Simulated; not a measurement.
**Notes on CoP**

```
Co P
1.0
     5.68901    0.00000    0.00000
     0.00000    5.15760    0.00000
     0.00000    0.00000    3.33375
Co P
4 4
Direct
  0.20000 0.00500 0.25000
  0.80000 0.99500 0.75000
  0.70000 0.49500 0.75000
  0.30000 0.50500 0.25000
  0.57000 0.19000 0.25000
  0.43000 0.81000 0.75000
  0.07000 0.31000 0.75000
  0.93000 0.69000 0.25000
```

Method: PBE, no spin polarisation; PAW, plane waves to 420 eV, 6×7×10 Γ-centred mesh, fermi-dirac occupations (width 0.1 eV), atoms fixed.

Electronic structure: It is a metal, with about 5.1 states/eV a cell as the mean within 0.25 eV of the Fermi level, mostly Co d (75 %) and P p (17 %).
Charges: Bader charges in e: Co +0.26, P -0.26. In the mean Co gives up most and P takes most.
Formation energy: -0.56 eV an atom against the elements' usual phases (free molecules for gases, crystals otherwise, with no correction for O₂ or N₂), so it is bound against them; other compounds may still compete. Relaxing would lower it.
Stress: The pressure is -10.8 GPa (compression positive), so with the atoms held at these fractions the cell would first shrink. The principal stresses -11.8, -10.7, -10.0 GPa differ, so its shape would change too.
Forces: The largest is on P5 (and as large on other atoms): 0.61 eV/Å, components (0.59, 0.16, 0.00). It makes 119° with the line to a nearest neighbour, Co4 at 2.24 Å.

Origin: a database entry at a rescaled volume. Caveats: no spin polarisation, so a magnetic state may lie lower; atoms or cell far from equilibrium.

Time and hardware: the run behind this (8 atoms in its input) took 76 s on one thread (processor not recorded). The program was a development build.
